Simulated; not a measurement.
# Exchange couplings of CoCl2

Method: DFT PBE, scalar-relativistic, plane waves, PAW.

```
CELL_PARAMETERS angstrom
3.54001 0.00000 0.00000
-1.77001 3.06574 0.00000
0.00000 0.00000 5.97251
ATOMIC_POSITIONS crystal
Co 0.00000 0.00000 0.00000
Cl 0.66667 0.33333 0.77826
Cl 0.33333 0.66667 0.22174
```

* plane-wave cutoff: 420 eV
* Γ-centred k-mesh: 12×12×6
* occupation rule: Fermi–Dirac smearing, 0.05 eV
* list of starting moments (μB, in atom order): 3 0 0
* check for lower electronic states after the SCF: on

The cell is taken as given, not relaxed at this level: it stands at 0.6 GPa with forces up to 0.02 eV/Å, and couplings move with the geometry.

Converged site moments (μB): Co +2.51, Cl +0.18 (×2). Site moments are spin moments in atom-centred spheres that scale with the neighbour distance. Atoms are counted from 1 in the order above. Couplings come from the magnetic force theorem on a 6×6×4 mesh, for E = −Σ J e·e over ordered pairs of unit vectors, so positive J favours parallel moments.

What are the nearest couplings and the ordering temperature?

The couplings:

```csv
atom,partner,distance (Å),J (meV),count
Co1,Co1,3.54,2.21,6
Co1,Co1,5.97,-0.02,2
Co1,Co1,6.13,-0.06,6
Co1,Co1,6.94,-0.04,12
Co1,Co1,7.08,-0.56,6
Co1,Co1,8.56,0.00,6
Co1,Co1,8.56,-0.11,6
Co1,Co1,9.26,0.00,12
Co1,Co1,9.37,0.00,12
```

With all couplings within the mesh's reach, farther shells too, the ordering temperature for classical moments is 82 K in mean field, which tends to overestimate it. It belongs to the order with wave vector (0.00, 0.00, -0.50) in units of the cell's reciprocal vectors, which these couplings favour, so the state that was run needn't be the lowest (a margin of a few per cent between wave vectors isn't resolved by couplings this rough).

Cost: 1 run of about 0.46 core-minutes, on AMD EPYC 9B45 (Zen 5) (shared hosts).